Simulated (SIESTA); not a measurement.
Crystal: SiC (Moissanite 3C).

```
Si C
1.0
     0.00000    2.17900    2.17900
     2.17900    0.00000    2.17900
     2.17900    2.17900    0.00000
Si C
1 1
Direct
  0.00000 0.00000 0.00000
  0.75000 0.75000 0.75000
```

Base run:

* Program: SIESTA 5.4.2
* Functional: LDA
* Potentials or basis: PseudoDojo 0.4 standard (LDA files)
* Basis: DZP (energy shift 0.003 Ry)
* Grid cutoff: 500 Ry
* Energy shift: 0.003 Ry
* k mesh: 10 × 10 × 10
* Occupations: fermi-dirac, width 0.05 eV
* Spin: no spin polarisation

Its results: band gap on the k mesh 1.31 eV, indirect (least direct gap 4.52 eV); pressure -2.1 GPa.

Q: The run is repeated on the same cell with these changes: functional from LDA to PBEsol; potentials or basis from PseudoDojo 0.4 standard (LDA files) to PseudoDojo 0.4 standard (PBEsol files). What comes out?

A: Band gap on the k mesh 1.22 eV, indirect (least direct gap 4.46 eV); pressure 2.9 GPa.

Caveats: the basis of atomic orbitals isn't converged, which shifts pressures, moduli and gaps.

Wall-clock times with 2 atoms in the input: PBEsol band structure, 40 s; LDA band structure, 43 s. They ran on one thread of Arm Neoverse V1. Launch command: `siesta SiC.fdf > SiC.out 2>&1`. This isn't a like-for-like benchmark. The hosts were shared with other jobs.
